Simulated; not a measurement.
# RbAuI4O12: the band gap up the ladder of functionals

The task here is to estimate one member of a computed series from the others.

Code: an electronic-structure code. PAW datasets, plane waves. Computed at 0 K without zero-point motion; spin polarisation is off.

**Starting point**

The cell was relaxed beforehand with r2SCAN.

Space group C2 (No. 5), monoclinic; a = 13.637 Å, b = 5.544 Å, c = 8.400 Å, β = 108.8° in the conventional setting, 16.70 Å³ an atom. Near Rb stand 8 O at 2.87–3.12 Å; near Au stand 4 O at 1.98–2.00 Å; near I stand 3 O at 1.80–1.90 Å; near I stand 3 O at 1.79–1.91 Å; near O stand 1 I at 1.90 Å and 1 Au at 1.98 Å.

The structure in full:

```
Rb Au I O
1.0
     6.81824   -2.77184    0.01893
     6.81824    2.77184    0.01893
    -2.72803    0.00000    7.94444
Rb Au I O
1 1 4 12
Direct
  0.94770 0.05230 0.00000
  0.77949 0.22051 0.50000
  0.34428 0.29919 0.16730
  0.70081 0.65572 0.83270
  0.62763 0.68074 0.34502
  0.31926 0.37237 0.65498
  0.69688 0.10142 0.26961
  0.89858 0.30312 0.73039
  0.31546 0.08918 0.19727
  0.91082 0.68454 0.80273
  0.44868 0.15363 0.96040
  0.84637 0.55132 0.03960
  0.42974 0.62910 0.19978
  0.37090 0.57026 0.80022
  0.46160 0.83861 0.52898
  0.16139 0.53840 0.47102
  0.90085 0.33577 0.40866
  0.66423 0.09915 0.59134
```

The first run:

input.yaml

```yaml
crystal:
  lattice:
    - [6.8182377284, -2.7718423435, 0.0189279611]
    - [6.8182377284, 2.7718423435, 0.0189279611]
    - [-2.7280334225, 0.0, 7.944443864]
  atoms:
    - { symbol: Rb, position: [0.9476954209, 0.0523045791, 0.0] }
    - { symbol: Au, position: [0.7794948226, 0.2205051774, 0.5] }
    - { symbol: I, position: [0.3442783036, 0.2991866381, 0.1673014239] }
    - { symbol: I, position: [0.7008133619, 0.6557216964, 0.8326985761] }
    - { symbol: I, position: [0.6276301629, 0.6807423921, 0.3450214098] }
    - { symbol: I, position: [0.3192576079, 0.3723698371, 0.6549785902] }
    - { symbol: O, position: [0.6968830028, 0.1014233057, 0.2696077511] }
    - { symbol: O, position: [0.8985766943, 0.3031169972, 0.7303922489] }
    - { symbol: O, position: [0.3154625309, 0.0891847274, 0.1972654031] }
    - { symbol: O, position: [0.9108152726, 0.6845374691, 0.8027345969] }
    - { symbol: O, position: [0.4486782301, 0.153626427, 0.960396065] }
    - { symbol: O, position: [0.846373573, 0.5513217699, 0.039603935] }
    - { symbol: O, position: [0.429739912, 0.6290960952, 0.1997778654] }
    - { symbol: O, position: [0.3709039048, 0.570260088, 0.8002221346] }
    - { symbol: O, position: [0.4615980916, 0.8386107277, 0.5289839506] }
    - { symbol: O, position: [0.1613892723, 0.5384019084, 0.4710160494] }
    - { symbol: O, position: [0.9008549755, 0.3357741399, 0.4086647978] }
    - { symbol: O, position: [0.6642258601, 0.0991450245, 0.5913352022] }
kpoints:
  mp_grid: { grid: [6, 6, 4] }
  band_path:
    path:
      - [[0.0, 0.0, 0.0], [-0.2961014201178, 0.2961014201178, 5.469898608897e-33]]
      - [[-0.7038985798822, -0.2961014201178, -6.236016886539e-17], [-0.5, -0.5, -6.236016886539e-17], [0.0, 0.0, 0.0], [-0.5, -0.5, 0.5], [-0.72800899735, -0.27199100265, 0.5]]
      - [[-0.27199100265, 0.27199100265, 0.5], [8.861123686346e-20, 8.861123686346e-20, 0.5], [0.0, 0.0, 0.0]]
      - [[-0.5, -3.653694245484e-17, 0.5], [0.0, 0.0, 0.0], [-0.5, -2.491165711195e-17, -3.118008443269e-17]]
    npoints: 10
hamiltonian:
  xc: pbe
scf:
  occupations: { method: fermi_dirac, width: 0.02 }
  n_extra_bands: 8
output:
  forces: true
  stress: true
  eigenvalues: true
```

Steps of the session up to this table: Band structure with PBE; Single point with r2SCAN; HSE06; PBE+SOC; PBE0.

One table of the session follows, with a row left open; its other results are not shown here.

| level | gap (eV) |
| --- | --- |
| PBE | 2.30 |
| r2SCAN | 2.64 |
| HSE06 | 3.73 |
| PBE+SOC | ? |
| PBE0 | 4.48 |

Estimate the missing values for PBE+SOC.

As computed: gap (eV): 2.32. In the column «gap (eV)» it lies between PBE (2.30) and r2SCAN (2.64).

Meshes: PBE 6×6×4, r2SCAN 6×6×4, HSE06 4×4×2, PBE+SOC 6×6×4, PBE0 4×4×2

What this shows: PBE gives the least gap, 2.30 eV, and PBE0 the largest, 4.48 eV. PBE reaches 62 % of the HSE06 value, and r2SCAN 71 %. PBE0 lies 0.75 eV above HSE06, which differs from it by screening the long-range exchange.

Caveats from the session: Warnings in the runs' records: stress scf threshold loose, stress exchange threshold loose.

Time and hardware: 5 timed runs behind this (inputs of 18 atoms) needed 15 s to 2.2 min of wall time each (median 27 s), on one NVIDIA H100 GPU, with 4 threads of AMD EPYC 7R13 (Zen 3). Among them: PBE band structure, 15 s; r2SCAN single point, 17 s; PBE0 single point, 1.8 min; HSE06 single point, 2.2 min. This isn't a like-for-like benchmark. The hosts were shared, and the program was a development build.
